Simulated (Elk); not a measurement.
## MnO under changes of volume

One of the cells (11.219 Å³/atom); the others are scaled copies at fixed shape and fractional positions:

```
Mn O
1.0
     0.00000    2.23864    2.23864
     2.23864    0.00000    2.23864
     2.23864    2.23864    0.00000
Mn O
1 1
Direct
  0.00000 0.00000 0.00000
  0.50000 0.50000 0.50000
```

The cell is a database's computed one.

| Quantity | Value |
| --- | --- |
| Program | Elk 11.2.3 (patched build) |
| Functional | PBEsol |
| Potentials or basis | APW+lo converged |
| rgkmax | 10 |
| k mesh | 10 × 10 × 10 |
| Occupations | fermi-dirac, width 0.05 eV |
| Spin | collinear spin, ferromagnetic start |
| Seed fields in the spheres | [4.0, 0.0] a.u. |

| volume (Å³/atom) | energy over the lowest point (meV/atom) | moment (μB per cell) |
| --- | --- | --- |
| 10.339 | 0.00 | 4.52 |
| 10.559 | 4.58 | 4.60 |
| 10.779 | ? | ? |
| 11.219 | 31.40 | 4.80 |
| 11.439 | 45.58 | 4.82 |
| 11.659 | 62.16 | 4.86 |

What does the run at 10.779 Å³/atom give?

Energy over the lowest point 11.85 meV/atom; moment 4.68 μB per cell.

Worked out: A Birch-Murnaghan fit of order 3 (a polynomial in V^(-2/3)) to the other rows has no minimum within the range. It gives 11.16 meV/atom at 10.779 Å³/atom, against the run's 11.85. A parabola through the other rows of the moment, of slope 0.311 μB per Å³/atom there, gives 4.68 μB, against the run's 4.68.

Energies are extrapolated to zero smearing.

Caveats: no other magnetic states were tried; a cell with one magnetic atom can't hold antiferromagnetic order, which such compounds often take.

Run times: 6 timed runs behind this (PBEsol equation of state; inputs of 2 atoms) took 2.2 to 2.4 min of wall time each (median 2.3 min), on 4 threads of Intel Xeon Platinum 8259CL (Skylake/Cascade Lake). Launch command: `OMP_NUM_THREADS=4 elk`. The hosts were shared with other jobs, which can slow a run.
